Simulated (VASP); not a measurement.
# Optical spectrum of independent particles for 10 systems

r2SCAN, independent-particle dielectric function, VASP 6.6.1. Cutoff, mesh and other numerical settings are chosen for each system.

| System | Space group | ε at zero frequency, electronic | Direct gap on the mesh (eV) |
|---|---|---|---|
| SrCl₂ | Fm-3m | 2.96 | 5.99 |
| CsPbCl₃ | R32 | 3.65 | 2.55 |
| CsPbCl₃ | Pm-3m | 3.76 | 2.31 |
| Mg₂Ge | Fm-3m | 13.93 | 1.62 |
| Se | P3_121 | 10.39 | 1.58 |
| CsSnBr₃ | Pm-3m | 7.08 | 0.68 |
| CsPbBr₃ | Pm-3m | ? | ? |
| Mg₃Sb₂ | P-3m1 | 11.83 | 1.80 |
| MoTe₂ | P6_3/mmc | 16.81 | 1.30 |
| I | Cmce | 8.08 | 1.66 |

What does the same calculation give for CsPbBr₃?

## Answer

ε at zero frequency, electronic: 4.40; Direct gap on the mesh (eV): 1.90.

Limits: The pull between electron and hole is left out; spin-orbit coupling is left out, which matters most with heavy elements; the onset follows the functional's gap, which semilocal functionals make too small; ε is a mean over the tensor's diagonal, which can differ by direction outside cubic crystals; the meshes are coarse for spectra: peaks stand apart that denser ones merge, and ε at zero frequency can come out too high, most of all with small gaps.

## Input for SrCl₂ (Fm-3m)

INCAR:
```
ALGO = Normal
CSHIFT = 0.1
EDIFF = 1E-7
ENCUT = 300
ISMEAR = 0
KPAR = 4
LASPH = True
LCHARG = False
LMIXTAU = True
LOPTICS = True
LWAVE = True
METAGGA = R2SCAN
NBANDS = 32
NEDOS = 2000
PREC = Accurate
SIGMA = 0.02
```

KPOINTS:
```
k-points
0
Gamma
  6 6 6
```

POSCAR:
```
SrCl2
1.0
    0.0000000000      3.4883500000      3.4883500000
    3.4883500000      0.0000000000      3.4883500000
    3.4883500000      3.4883500000      0.0000000000
Sr Cl
1 2
Direct
    0.0000000000      0.0000000000      0.0000000000
    0.7500000000      0.7500000000      0.7500000000
    0.2500000000      0.2500000000      0.2500000000
```

Commands:
```
cat potpaw_PBE.64/Sr_sv/POTCAR potpaw_PBE.64/Cl/POTCAR > POTCAR
mpirun -np 4 vasp_std > vasp.out
```

Run times: 10 timed runs behind this (inputs of 3 to 6 atoms) took 41 s to 3.2 min of wall time each (median 94 s), on 4 MPI ranks of various AMD EPYC and Intel Xeon processors. The hosts were shared with other jobs.
